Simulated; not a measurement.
Crystal: MnAu4.

```
Au Mn
1.0
    -3.26528    3.26528    2.00106
     3.26528   -3.26528    2.00106
     3.26528    3.26528   -2.00106
Au Mn
4 1
Direct
  0.60154 0.20461 0.80616
  0.79539 0.60154 0.39693
  0.20461 0.39846 0.60307
  0.39846 0.79539 0.19384
  0.00000 0.00000 0.00000
```

The cell is a database's computed one.

- Program: an electronic-structure code
- Task: relaxation of cell and atoms
- Functional: PBEsol
- Dispersion: D3(BJ)
- Potentials or basis: built-in PAW
- Cutoff: 420 eV (not typed: the program's choice for these potentials)
- k mesh: 8 × 8 × 8
- Occupations: fermi-dirac, width 0.05 eV
- Spin: collinear spin, ferromagnetic start
- Starting moments: [0.0, 0.0, 0.0, 0.0, 4.0] μB

At the start: volume 17.07 Å³/atom.

How do energy, volume and symmetry change on relaxing?

It ends after 5 steps and the volume is 15.84 Å³/atom (-7.2 %); space group I4/m (No. 87, to 0.05 Å); moment 3.99 μB per cell.

The path:
| step | energy change (eV) | largest force (eV/Å) | volume (Å³) |
| --- | --- | --- | --- |
| 1 | 0.0000 | 0.0230 | 85.34 |
| 2 | -0.2223 | 0.0080 | 80.22 |
| 3 | -0.2296 | 0.0017 | 79.02 |
| 4 | -0.2298 | 0.0005 | 79.20 |
| 5 | -0.2277 | 0.0005 | 79.20 |

Final structure:
```cif
data_structure
_symmetry_space_group_name_H-M 'P 1'
_symmetry_Int_Tables_number 1
_cell_length_a 4.9095
_cell_length_b 4.9095
_cell_length_c 4.9095
_cell_angle_alpha 99.089
_cell_angle_beta 99.089
_cell_angle_gamma 133.162
_cell_volume 79.20
loop_
_atom_site_label
_atom_site_type_symbol
_atom_site_fract_x
_atom_site_fract_y
_atom_site_fract_z
_atom_site_occupancy
Au1 Au 0.60148 0.20478 0.80626 1
Au2 Au 0.79522 0.60148 0.39671 1
Au3 Au 0.20478 0.39852 0.60329 1
Au4 Au 0.39852 0.79522 0.19374 1
Mn1 Mn 0.00000 0.00000 0.00000 1
```

Caveat: the plane-wave basis is chosen anew once the cell has moved, so the energies of steps on either side of that aren't comparable; pairwise dispersion overbinds metals, which lowers pressure and volume; the PAW data sets come from PBE, with cores solved anew for the run's functional, which leaves a small shift of forces and pressure.

Cost: the PBEsol+D3(BJ) cell relaxation behind this (5 atoms in its input) needed 47 s of wall time on 2 threads of AMD EPYC 9R45 (Zen 5), with a peak memory of 0.86 GiB. Launch command: `dft run input.yaml --threads 2 --pin off --max-ram 5632MiB --backend cpu --events-out ev --progress --plain --runs-dir out`. The host was shared with other jobs. The program was a development build.
